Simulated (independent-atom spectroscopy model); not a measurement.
## Electron backscattering and penetration of Rb₂Hg₇

Material: Rb₂Hg₇, density 9.146 g/cm³ (from a DFT-relaxed cell). Simulated by single-scattering Monte Carlo in a thick homogeneous target (6000 tracks per energy, so values carry statistical noise): Dirac partial-wave elastic cross sections of free atoms and continuous slowing down by the Joy-Luo formula, without straggling or secondary electrons. Tracks are followed down to 3 % of the beam energy or 100 eV, whichever is larger.

Input settings:

```yaml
task: "sem"
elements: ["Rb", "Hg"]
counts: [2, 7]
density: 9.146   # g/cm^3
beam_energy: [20, 25, 50]   # keV
tilt: 0   # deg
```

Beam tilt 0° from the normal.

| beam (keV) | backscatter coefficient | mean exit energy / beam energy | depth holding 99 % of tracks (nm) | median deposition depth (nm) | radius holding 90 % of exits (nm) |
| --- | --- | --- | --- | --- | --- |
| 20 | 0.47 | 0.77 | 1100 | 320 | 550 |
| 25 | 0.47 | 0.77 | 1600 | 440 | 790 |
| 50 | 0.48 | 0.78 | 4700 | 1300 | 2400 |

Run: 1.8 s of CPU time on 1 thread of Intel(R) Xeon(R) Processor @ 2.60GHz (shared host), peak memory 0.87 GiB.
